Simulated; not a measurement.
Relax this structure to zero stress and force, keeping its symmetry:

Space group I4/mmm (No. 139). a = 3.793 Å, b = 3.793 Å, c = 8.705 Å, α = 90.00°, β = 90.00°, γ = 90.00°
| atom | site | symmetry | x | y | z |
| --- | --- | --- | --- | --- | --- |
| Nb | 2a | 4/mmm | 0.0000 | 0.0000 | 0.0000 |
| Ga | 2b | 4/mmm | 0.5000 | 0.5000 | 0.0000 |
| Ga | 4d | -4m2 | 0.0000 | 0.5000 | 0.2500 |

These are results of an electronic-structure code, DFT PBE, scalar-relativistic, plane waves, PAW, not measurements.

Plane waves to 420 eV, a k mesh through Γ of 16×16×16 on the computed 4-atom cell and Gaussian smearing (0.10 eV); no spin polarisation.

Question: What does it relax to?

Answer: The volume increases by 0.44 Å³/atom to 16.09 Å³/atom, and the energy falls by 4.8 meV/atom. Final structure:
```
Nb Ga
1.0
    -1.91240    1.91240    4.40048
     1.91240   -1.91240    4.40048
     1.91240    1.91240   -4.40048
Nb Ga
1 3
Cartesian
  0.0000 0.0000 0.0000
  0.0000 0.0000 4.4005
  0.0000 1.9124 2.2002
  1.9124 0.0000 2.2002
```

Cost: 1 run of about 3.8 core-minutes, on Arm Neoverse V1 (shared hosts).